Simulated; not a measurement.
## La₂NiO₄

Computed with an electronic-structure code (plane waves, PAW, 420 eV cutoff): PBE+U (U_eff = 1 eV on Ni 3d), scalar-relativistic, collinear spin, Γ-centred 10×10×10 mesh, 0.05 eV Gaussian smearing; PAW files: the program's generated set soft_2.

```cif
data_structure
_symmetry_space_group_name_H-M 'I4/mmm'
_symmetry_Int_Tables_number 139
_cell_length_a 3.9420
_cell_length_b 3.9420
_cell_length_c 12.5274
_cell_angle_alpha 90.000
_cell_angle_beta 90.000
_cell_angle_gamma 90.000
_cell_volume 194.67
loop_
_atom_site_label
_atom_site_type_symbol
_atom_site_symmetry_multiplicity
_atom_site_Wyckoff_symbol
_atom_site_fract_x
_atom_site_fract_y
_atom_site_fract_z
_atom_site_occupancy
La1 La 4 e 0.00000 0.00000 0.36341 1
Ni1 Ni 2 a 0.00000 0.00000 0.00000 1
O1 O 4 c 0.00000 0.50000 0.00000 1
O2 O 4 e 0.00000 0.00000 0.17971 1
```

The chain of runs began from a cell as deposited in COD, expanded in volume.

Magnetic state: ferromagnetic, site spin moments Ni 1.43; O 0.08, 0.07 μB.

The pressure at this geometry is -2.0 GPa.

**Question.** Which orbitals carry the states at the Fermi level, and how many states are there?

**Answer.** Within 0.1 eV of it: Ni 3d 79 %, O 2p 14 % (shares among the projected shells). The Fermi level sits on a steep edge: the density of states is 0.4, 1.1 and 2.5 states/eV per cell at −0.1, 0 and +0.1 eV.

Density of states (tetrahedra, averaged over 0.4 eV; states/eV per cell of 7 atoms; energy in eV from the Fermi level):

| E (eV) | DOS |
| --- | --- |
| -7.65 | 0.7 |
| -7.25 | 1.3 |
| -6.85 | 1.4 |
| -6.45 | 1.9 |
| -6.05 | 4.0 |
| -5.65 | 5.9 |
| -5.25 | 6.3 |
| -4.85 | 5.5 |
| -4.45 | 9.8 |
| -4.05 | 7.4 |
| -3.65 | 6.8 |
| -3.25 | 8.2 |
| -2.85 | 4.3 |
| -2.45 | 5.2 |
| -2.05 | 4.5 |
| -1.65 | 4.3 |
| -1.25 | 1.4 |
| -0.85 | 0.4 |
| -0.45 | 0.3 |
| -0.05 | 1.1 |
| 0.35 | 2.1 |
| 0.75 | 1.2 |
| 1.15 | 1.8 |
| 1.55 | 6.6 |

Open d and f shells can converge to several self-consistent states; this is the one that the run reached. For elements this heavy, spin–orbit coupling would shift levels and gaps; it isn't included here. Site moments are of spin, integrated over atomic spheres. No antiparallel order was tried.

Cost: of two timed runs behind this (inputs of 7 atoms), the shorter took 53 s of wall time and the longer 2.7 min, on 4 threads of AMD EPYC (Zen 3). For example: PBE+U single point, 53 s. Launch command: `dft run input.yaml --threads 4 --pin off --max-ram 8192MiB --backend cpu --events-out ev --progress --plain --runs-dir out`. The hosts were shared, and the program was a development build.
